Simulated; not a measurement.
## Stress against strain in RbScS₂

```yaml
crystal:
  lattice:
    - [1.91495, 1.10560, 7.55200]
    - [-1.91495, 1.10560, 7.55200]
    - [0.00000, -2.21119, 7.55200]
  atoms:
    - { symbol: Rb, position: [0.00000, 0.00000, 0.00000] }
    - { symbol: Sc, position: [0.50000, 0.50000, 0.50000] }
    - { symbol: S, position: [0.22811, 0.22811, 0.22811] }
    - { symbol: S, position: [0.77189, 0.77189, 0.77189] }
```

Atoms are numbered in the order listed.

The cell is a measured one (Crystallography Open Database entry 2020008); the temperature and pressure of the measurement aren't taken into account, and nothing was relaxed.

Computed with an electronic-structure code, DFT, PBEsol, all-electron LAPW, scalar-relativistic.

The runs use a Γ-centred 9×9×9 k mesh, Fermi–Dirac smearing of 0.01 eV, basis error target 0.5 meV/atom, no spin polarisation.

The strain is applied along the Cartesian axes of the cell as listed (the other components stay zero). Fractional coordinates are held (clamped ions).

σ is the change of stress from the unstrained cell, whose pressure is -1.17 GPa (positive in compression); in σ tension is positive, so slopes are stress–strain coefficients at that pressure.

Only quantities that a quadratic follows smoothly over the whole series are listed; rougher ones are left out.

```
    εzz  σzz (GPa)  σxx (GPa)
-0.0200      -2.23      -0.74
-0.0100      -1.10      -0.35
 0.0000       0.00       0.00
 0.0200       2.09       0.62
```

(1) Fit the series and read off the stiffness at zero strain.

(2) One run, at εzz = 0.0100, is withheld. Predict its row.

Results:

(1) Least-squares fits y = p0 + p1 x + p2 x² to the rows give σzz (GPa): p1 = 108, p2 = -170; σxx (GPa): p1 = 34, p2 = -150. So C33 = 108 GPa and C13 = 34 GPa, for these axes.

(2) The fits give 1.06, 0.33; the run gave 1.06, 0.32.

Cost: 5 timed runs behind this (inputs of 4 atoms) needed 86 s to 1.7 min of wall time each (median 88 s), on one thread of AMD EPYC 7R43 (Zen 3) or Arm Neoverse V2. Launch command: `dft run input.yaml --threads 1 --pin off --max-ram 4096MiB --backend cpu --events-out ev --progress --plain --runs-dir out`. The hosts were shared, so the times are rough. The program was a development build.
